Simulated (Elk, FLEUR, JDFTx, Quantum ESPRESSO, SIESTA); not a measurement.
# SrO: 5 runs at one level of theory

```
Sr O
1.0
     0.00000    2.56630    2.56630
     2.56630    0.00000    2.56630
     2.56630    2.56630    0.00000
Sr O
1 1
Cartesian
  2.5663 2.5663 2.5663
  0.0000 0.0000 0.0000
```

Alike in all runs: task equation of state; functional LDA; k mesh 9 × 9 × 9; occupations fermi-dirac, width 0.05 eV; no spin polarisation; no spin-orbit coupling. LDA stands for any of its common fits.

```tsv
program and potentials	plane-wave cutoff (eV)	notes	equilibrium volume (Å³/atom)	bulk modulus (GPa)
JDFTx, PseudoDojo-SR-LDA-0.4.1-standard with smoothed tails	1143	-	16.20	104.7
SIESTA, files PseudoDojo sr-lda-0.4.1-standard, DZP (energy shift 0.003 Ry; two zetas on semicore shells; d shell added on Sr)	-	atomic basis	16.36	109.7
Elk, all-electron APW+lo, large basis	-	-	?	?
FLEUR, all-electron, FLAPW	-	-	16.23	105.2
Quantum ESPRESSO, PseudoDojo 0.4.1 SR LDA standard	1143	-	16.20	104.7
```

Question: Estimate from the other rows what the run with Elk, all-electron APW+lo, large basis gave.

Answer: Equilibrium volume 16.23 Å³/atom; bulk modulus 104.2 GPa. The other rows, which needn't bracket it: equilibrium volume 16.20 to 16.36; bulk modulus 104.7 to 109.7.

Timing: 3 of the runs behind this (inputs of 2 atoms) took 3.3 to 4.3 min of wall time each, on 1 to 4 threads of various Arm Neoverse and Intel Xeon processors. The hosts were shared with other jobs. Quantum ESPRESSO was version 7.5.
